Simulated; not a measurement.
Input of a run:

File input.yaml:

```yaml
crystal:
  lattice:
    - [1.59372522, -2.2546343387, 0.0]
    - [1.59372522, 2.2546343387, 0.0]
    - [0.0, 0.0, 4.4681168022]
  atoms:
    - { symbol: W, position: [0.5, 0.5, 0.5] }
    - { symbol: Ti, position: [0.0, 0.0, 0.0] }
kpoints:
  mp_grid: { grid: [10, 10, 6] }
scf:
  occupations: { method: fermi_dirac, width: 0.05 }
hamiltonian:
  xc: pbesol
  pseudopotentials: { kind: all_electron, lapw: { basis_error: 0.001 } }
output:
  forces: true
  stress: true
relax:
  f_tol: 0.005
  max_steps: 60
  cell: { p_target: 20 }
```

Potentials or basis: all-electron LAPW, scalar-relativistic.

Command:

```sh
$ dft run input.yaml --threads 1 --pin off --max-ram 3072MiB --backend cpu --events-out ev --progress --plain --runs-dir out
```

(1) Estimate the relaxed volume.

(2) What does it give for the space group after relaxing (to 0.05 Å)?

(3) Estimate the relaxed cell.

Results:

(1) 14.39 Å³/atom.

(2) Cmmm (No. 65).

(3) a = 2.682 Å, b = 2.682 Å, c = 4.265 Å, α = 90.00°, β = 90.00°, γ = 110.24°.

Cost: the PBEsol cell relaxation behind this (2 atoms in its input) needed 7.3 min on one thread of Intel Xeon at 2.5 GHz (Skylake/Cascade Lake), with a peak memory of 0.65 GiB. The host was shared with other jobs. The program was a development build.
